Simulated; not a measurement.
# What TbS must beat in the Tb–S system

Level of theory: DFT PBE, scalar-relativistic, plane waves, PAW, and for the lanthanide a 4f-in-core norm-conserving potential. Settings: cutoff 690 eV, Γ-centred meshes spaced at most about 0.3 Å⁻¹, and about 0.25 Å⁻¹ or finer for metals (2π included), Gaussian smearing. No spin polarisation.

Energies over the elements count from the elements' standard structures at the same level, with no fitted energy shifts.

These are static total energies at zero pressure. In TbS Fm-3m, Tb5S7 C2/m an odd number of valence electrons (the lanthanide is held trivalent, its 4f shell in the core) allows no gap without spin; another valence of the lanthanide, a larger cell or a magnetic state could open one. The reference form of S is held partly by dispersion forces, which this level lacks.

The table holds the lowest structure computed at each composition within 0.1 eV/atom of the hull, and the phase in question; other known phases may be missing.

```tsv
phase	form	source	x(S)	ΔE_f (eV/atom)
Tb	element	-	0.0000	0.000
TbS	rock salt type, Fm-3m	COD	0.5000	?
Tb5S7	C2/m	Materials Project	0.5833	-2.080
Tb2S3	Pnma	Materials Project	0.6000	-2.081
TbS2	P2_1/c	Materials Project	0.6667	-1.732
S	element	-	1.0000	-0.001
```

The lowest database cell of S (-0.001) lies slightly below the reference, hence the non-zero entry.

Task: Below what formation energy would TbS be stable against the other rows?

Result: The lowest mixture at x = 0.5000 joins Tb (x = 0.0000) and Tb5S7 (x = 0.5833). The lever rule gives a share t = (0.5000 − 0.0000)/(0.5833 − 0.0000) = 0.857 of the atoms in Tb5S7, so the tie line stands at 0.000 + 0.857 × (-2.080 − (0.000)) = -1.783 eV/atom.

Task: Does it get there?

Result: The cell (rock salt type, Fm-3m; a = 5.546 Å) has -2.003 eV/atom, 220 meV/atom below the line. So it is stable against the phases computed. Checks: no imaginary mode at Γ (other wave vectors untested).

The lanthanide is trivalent by construction, without f bands, f moments or other valences. The reference runs of the other elements, and any phases without the lanthanide, used 420 eV, which shifts energies against them by under 10 meV/atom. The lanthanide's reference is the lowest of its hcp, dhcp and fcc cells.
